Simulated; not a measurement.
**CsEuCl$_{3}$, one cell by several methods**

```xyz
5
Lattice="5.5880 0.0000 0.0000 0.0000 5.5880 0.0000 0.0000 0.0000 5.6190" Properties=species:S:1:pos:R:3 pbc="T T T"
Cs    0.0000    0.0000    0.0000
Eu    2.7940    2.7940    2.8769
Cl    2.7940    2.7940    5.4729
Cl    0.0000    2.7940    2.8095
Cl    2.7940    0.0000    2.8095
```

Atom numbers follow the list: Cs1, Eu2, Cl3, Cl4, Cl5.

Conventional cell: a = 5.588 Å, b = 5.588 Å, c = 5.619 Å, α = 90.00°, β = 90.00°, γ = 90.00°. Cs (atom 1) has 12 Cl at 3.95 to 3.96 Å as nearest neighbours. Eu (atom 2) has 5 Cl at 2.60 to 2.79 Å as nearest neighbours. Around Cl (atom 3) lie 1 Eu at 2.60 Å. Cl (atom 4) has 2 Eu at 2.79 Å as nearest neighbours.

The cell comes from COD entry 2101581, which wasn't checked; take it as a given geometry.

Where the f shell is localised, expect the real compound to differ from this run without U.

The magnetic state is the one reached from the start moments; no search over orders was made, so it needn't be the ground state.

No spin–orbit coupling, which matters for the heavy atoms here.

All numbers are computed: DFT, PBE, PAW with the program's default frozen-core files, scalar-relativistic; DFT, PBE, all-electron LAPW, scalar-relativistic.

For PAW: a Γ-centred 6×6×6 k mesh, Fermi–Dirac smearing of 0.08 eV, cutoff 420 eV, spin-polarised from start moments Eu2 7 μB. LAPW targets a basis error of 0.5 meV/atom. The runs share mesh, smearing and spin set-up. Plane-wave (PAW) pressures include the program's estimate of the Pulay term.

Stress and pressure are positive in compression.

Levels count from the top of the valence band.

PAW results:

```tsv
quantity	PAW
pressure (GPa)	1.41
stress xx (GPa)	1.08
stress zz (GPa)	2.08
force on Eu2, z (eV/Å)	-1.089
force on Cl3, z (eV/Å)	1.262
force on Cl4, z (eV/Å)	-0.086
band gap (eV)	0.620
moment of the cell (μB)	6.999
highest filled spin-up level at M (eV)	-0.109
lowest empty spin-up level at M (eV)	2.231
highest filled spin-up level at Γ (eV)	0.000
lowest empty spin-up level at Γ (eV)	0.620
```

Question: What does LAPW (all electrons) give for the same quantities?

Answer: 
| quantity | LAPW |
| --- | --- |
| pressure (GPa) | 1.44 |
| stress xx (GPa) | 1.11 |
| stress zz (GPa) | 2.11 |
| force on Eu2, z (eV/Å) | -1.096 |
| force on Cl3, z (eV/Å) | 1.269 |
| force on Cl4, z (eV/Å) | -0.086 |
| band gap (eV) | 0.625 |
| moment of the cell (μB) | 6.999 |
| highest filled spin-up level at M (eV) | -0.107 |
| lowest empty spin-up level at M (eV) | 2.247 |
| highest filled spin-up level at Γ (eV) | 0.000 |
| lowest empty spin-up level at Γ (eV) | 0.625 |

Cost: of two timed runs behind this (inputs of 5 atoms), the shorter took 72 s of wall time and the longer 4 min, on 2 threads (processor not recorded). The program was a development build.
